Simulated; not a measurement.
The system is CdS (Greenockite).

```
Cd S
1.0
     4.15000    0.00000    0.00000
    -2.07500    3.59401    0.00000
     0.00000    0.00000    6.73700
Cd S
2 2
Direct
  0.66667 0.33333 0.50000
  0.33333 0.66667 0.00000
  0.66667 0.33333 0.87500
  0.33333 0.66667 0.37500
```

Base run:

```yaml
Program: an electronic-structure code
Functional: r2SCAN
Potentials_or_basis: all-electron LAPW, scalar-relativistic
Cutoff: 227 eV
Density_cutoff: 907 eV
Basis_error_allowed: 0.002 eV/atom
k_mesh: 7 × 7 × 4
Occupations: fermi-dirac, width 0.05 eV
Spin: no spin polarisation
```

Its results: band gap on the k mesh 1.66 eV, direct; pressure 0.7 GPa; largest force 0.071 eV/Å.

Task: After a change of settings the same cell gave: band gap on the k mesh 0.91 eV, direct; pressure -3.1 GPa; largest force 0.061 eV/Å. Which change was it?
A. functional from r2SCAN to PBEsol
B. functional from r2SCAN to LDA
C. functional from r2SCAN to PBE; basis error allowed from 0.002 eV/atom to 0.001 eV/atom

Result: B.

r2SCAN gives the wider gap, since meta-GGAs in the generalised Kohn-Sham scheme recover part of the derivative discontinuity.

Not every run made on this cell is shown here.

Wall time of the runs with 4 atoms in the input: LDA band structure, 17 s; PBEsol band structure, 17 s; r2SCAN band structure, 18 s; PBE single point, 26 s. They ran on 2 threads of Intel Xeon at 2.6 GHz (Ice Lake) or Intel Xeon at 2.7 GHz. The times give a sense of scale, and aren't a controlled comparison. The hosts were shared with other jobs. The program was a development build.
